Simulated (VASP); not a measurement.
The system is EuMg2Bi2.

```
Bi Eu Mg
1.0
     4.77160    0.00000    0.00000
    -2.38580    4.13233    0.00000
     0.00000    0.00000    7.83650
Bi Eu Mg
2 1 2
Cartesian
  0.0000 2.7549 5.8780
  2.3858 1.3774 1.9585
  0.0000 0.0000 0.0000
  0.0000 2.7549 2.9183
  2.3858 1.3774 4.9182
```

- Program: VASP 6.6.1
- Task: relaxation of cell and atoms
- Functional: PBE
- Potentials or basis: VASP PAW PBE potentials, release 64 (Bi_d, Eu, Mg)
- Cutoff: 600 eV
- k mesh: 5 × 5 × 3
- Occupations: fermi-dirac, width 0.05 eV
- Spin: collinear spin, ferromagnetic start
- Starting moments: [0.0, 0.0, 7.0, 0.0, 0.0] μB

At the start: pressure 1.0 GPa; volume 30.90 Å³/atom.

Where does the relaxation end?

Over 18 steps the energy falls by 4.1 meV/atom and the volume is 31.65 Å³/atom (+2.4 %); space group P-3m1 (No. 164, to 0.05 Å); moment 6.98 μB per cell.

Step by step:
```tsv
step	energy change (eV)	largest force (eV/Å)	pressure (GPa)	volume (Å³)
1	0.0000	0.1688	1.01	154.52
2	-0.0173	0.0845	-0.04	158.91
3	-0.0174	0.0795	0.11	159.08
4	-0.0183	0.0736	-0.06	159.04
5	-0.0198	0.0532	-0.07	158.92
6	-0.0198	0.0436	-0.07	158.87
7	-0.0205	0.0210	-0.30	158.34
8	-0.0175	0.0855	0.14	156.75
9	-0.0202	0.0282	0.19	157.64
10	-0.0205	0.0140	0.37	157.93
11	-0.0206	0.0149	0.36	158.13
12	-0.0205	0.0176	0.07	158.23
13	-0.0206	0.0141	-0.04	158.63
14	-0.0206	0.0105	-0.14	158.43
15	-0.0206	0.0138	-0.12	158.33
16	-0.0206	0.0157	-0.12	158.28
17	-0.0206	0.0166	-0.07	158.26
18	-0.0206	0.0078	0.02	158.23
```

Final structure:
```yaml
crystal:
  lattice:
    - [4.83811, 0.00000, 0.00000]
    - [-2.41905, 4.18992, 0.00000]
    - [0.00000, 0.00000, 7.80567]
  atoms:
    - { symbol: Bi, position: [0.33333, 0.66667, 0.75419] }
    - { symbol: Bi, position: [0.66667, 0.33333, 0.24581] }
    - { symbol: Eu, position: [0.00000, 0.00000, 0.00000] }
    - { symbol: Mg, position: [0.33333, 0.66667, 0.37100] }
    - { symbol: Mg, position: [0.66667, 0.33333, 0.62900] }
```

Caveat: without U or exact exchange the f levels are misplaced, which can close gaps and shift moments and volumes.

Run time: the PBE cell relaxation behind this (5 atoms in its input) took 21 min (wall time) on one MPI rank of Intel Xeon 6975P-C (Granite Rapids). Command: `mpirun -np 1 vasp_std > vasp.out`. The host was shared with other jobs.
